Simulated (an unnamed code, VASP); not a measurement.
## ZrB: VASP beside the unnamed code

File POSCAR:

```
ZrB
1.0
    0.0000000000      2.3854164456      2.3854164456
    2.3854164456      0.0000000000      2.3854164456
    2.3854164456      2.3854164456      0.0000000000
Zr B
1 1
Direct
    0.0000000000      0.0000000000      0.0000000000
    0.5000000000      0.5000000000      0.5000000000
```

File INCAR.step1:

```
PREC = Accurate ; ENCUT = 600
ISMEAR = -1 ; SIGMA = 0.05
LREAL = False ; LASPH = True
NELM = 100 ; GGA = PE
ALGO = Normal ; EDIFF = 1E-4
LWAVE = True ; LCHARG = False
```

File INCAR.step2:

```
PREC = Accurate ; ENCUT = 600
EDIFF = 1E-6 ; ISMEAR = -1
SIGMA = 0.05 ; LREAL = False
LASPH = True ; NELM = 100
ALGO = Normal ; ISIF = 3
LWAVE = False ; LCHARG = False
METAGGA = R2SCAN ; LMIXTAU = True
IBRION = 2 ; NSW = 100
EDIFFG = -0.005 ; ISTART = 1
```

Contents of KPOINTS:

```
regular mesh
0
Gamma
  12 12 12
```

Input for the unnamed code:

```yaml
crystal:
  lattice:
    - [0.0, 2.3854164456, 2.3854164456]
    - [2.3854164456, 0.0, 2.3854164456]
    - [2.3854164456, 2.3854164456, 0.0]
  atoms:
    - { symbol: Zr, position: [0.0, 0.0, 0.0] }
    - { symbol: B, position: [0.5, 0.5, 0.5] }
kpoints:
  mp_grid: { grid: [12, 12, 12] }
scf:
  occupations: { method: fermi_dirac, width: 0.05 }
hamiltonian:
  xc: r2scan
  pseudopotentials: { kind: paw }
output:
  forces: true
  stress: true
  efg: { contact_densities: true }
  write_density: true
  write_potential: true
  elf: true
  volumetric_format: npy
relax:
  f_tol: 0.005
  max_steps: 80
  cell: {}
```

Alike in both runs: task relaxation of cell and atoms; functional r2SCAN; k mesh 12 × 12 × 12; occupations fermi-dirac, width 0.05 eV; no spin polarisation.

```csv
,VASP,unnamed code
version,VASP 6.6.1,unnamed code
potentials or method,"VASP PAW PBE potentials, release 64 (Zr_sv, B)","PAW with the unnamed code's default frozen-core files, scalar-relativistic"
plane-wave cutoff (eV),600,500
valence electrons in the cell,15,15
```

```csv
,VASP,unnamed code,unnamed code less VASP
relaxed volume (Å³/atom),14.82,14.81,-0.011
relaxed cell length with the largest relative difference (Å),3.474,3.473,-0.0008
energy change over the relaxation (meV/atom),-61,-61,+0.5
```

The unnamed code warned: «gradients_without_spin_orbit».

Caveats: the PAW data sets were made with another functional, which shifts forces and pressure a little (VASP). Zero-point motion and thermal expansion aren't in these numbers.

How long it took:

|  | VASP | unnamed code |
| --- | --- | --- |
| wall time | not given | 21 s |
| run on | 1 core | 1 thread |
| processor | Intel Xeon Platinum 8488C (Sapphire Rapids) | Arm Neoverse V2 |
| launch command | `mpirun -np 1 vasp_std > vasp.out` | `dft run input.yaml --threads 1 --pin off --max-ram 2048MiB --backend cpu --events-out ev --progress --plain --runs-dir out` |

Each run was timed once on a host shared with other jobs, which can slow it. The unnamed code's time covers its whole relaxation, of 6 steps. The unnamed code was a development build. These times show the scale of the cost.
